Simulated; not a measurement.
# Nb₂O₅ (C2/m), frozen normal mode

The calculation used an electronic-structure code, DFT PBEsol, scalar-relativistic, plane waves, PAW. Cutoff 420 eV, Γ-centred 8×8×8 k-points, Gaussian smearing of 0.05 eV. No spin polarisation. Energies are free energies at this smearing, counted from the undisturbed cell; pressure is positive in compression.

Reference structure (relaxed at this level; it needn't be the usual structure):

```
CELL_PARAMETERS angstrom
6.43409 -1.91020 0.01018
6.43409 1.91020 0.01018
-0.05191 0.00000 3.95799
ATOMIC_POSITIONS crystal
Nb 0.85338 0.85338 0.93762
Nb 0.14662 0.14662 0.06238
O 0.85114 0.85114 0.48675
O 0.14886 0.14886 0.51325
O 0.00000 0.00000 0.00000
O 0.68485 0.68485 0.00376
O 0.31515 0.31515 0.99624
```

A zone-centre mode of this cell is frozen in: each atom moves by x times its row below, so x is the largest displacement.
```
atom ux uy uz
 Nb1  0.000   0.027  0.000
 Nb2  0.000   0.027  0.000
  O3  0.000  -0.551  0.000
  O4  0.000  -0.551  0.000
  O5  0.000   1.000  0.000
  O6  0.000  -0.106  0.000
  O7  0.000  -0.106  0.000
```

| x (Å) | ΔE (meV/cell) |
| --- | --- |
| -0.2000 | 44.6 |
| -0.1000 | 10.3 |
| 0.0000 | 0.0 |
| 0.0250 | 0.6 |
| 0.0500 | 2.5 |
| 0.0750 | 5.7 |
| 0.1250 | 16.3 |
| 0.1500 | 23.9 |
| 0.1750 | 33.3 |

**Question.** Predict the pressure (GPa) at each point.

**Answer.**
| x (Å) | pressure (GPa) |
| --- | --- |
| -0.2000 | -1.0 |
| -0.1000 | -0.3 |
| 0.0000 | 0.0 |
| 0.0250 | 0.0 |
| 0.0500 | -0.1 |
| 0.0750 | -0.1 |
| 0.1250 | -0.4 |
| 0.1500 | -0.6 |
| 0.1750 | -0.8 |

Cost: 9 runs of about 8.1 core-minutes in all, on Intel Xeon Processor @ 2.70GHz (shared hosts).